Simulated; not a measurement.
# Al₂O₃, space group R3m: a run that restarts from a saved state

Program: an electronic-structure code through its Python package.

`run_restart.py`:
```python
'''Start a denser mesh for Al2O3 from a saved density.'''

import dft

crystal = (
    dft.Lattice.of((1.500843, 0.866512, 5.766714), (-1.500843, 0.866512, 5.766714), (0.0, -1.733025, 5.766714))
    .atom('Al', (0.807061, 0.807061, 0.807061))
    .atom('Al', (0.30674, 0.30674, 0.30674))
    .atom('O', (0.971827, 0.971827, 0.971827))
    .atom('O', (0.417876, 0.417876, 0.417876))
    .atom('O', (0.193495, 0.193495, 0.193495))
)

job = (
    crystal.calculation()
    .functional(dft.Functional.LDA)
    .occupations(dft.OccupationsMethod.FIXED)
)
coarse = job.kpoints(*(4, 4, 4)).checkpoint(write='ground.run').run(threads=1, backend='cpu').report
warm = job.kpoints(*(9, 9, 9)).checkpoint(read='ground.run').run(threads=1, backend='cpu').report
cold = job.kpoints(*(9, 9, 9)).run(threads=1, backend='cpu').report
for label, r in (('coarse', coarse), ('fine, from the saved density', warm), ('fine, fresh start', cold)):
    print(f'{label:30s} F = {r["free_energy_ev"]:.5f} eV  iterations {r["n_iterations"]}')
```

```console
$ python run_restart.py
DeckWarning: basis.ecutwfc = 420 eV, auto-derived from the records' recommended cutoffs: set by Al (normal level)
coarse                         F = -2699.33136 eV  iterations 7
fine, from the saved density   F = -2699.34021 eV  iterations 5
fine, fresh start              F = -2699.34021 eV  iterations 7
```
(Warnings from the package without file and line, repeats left out.)

Notes:
- Total energies depend on the potentials; only differences at equal settings carry meaning. A total without «per atom» is that of the cell as typed.
- The structure comes from a database of computed cells and needn't be a stable or known phase.
- The whole script took 12 s on 1 thread of Arm Neoverse V1 (shared host), peak memory 0.39 GiB.
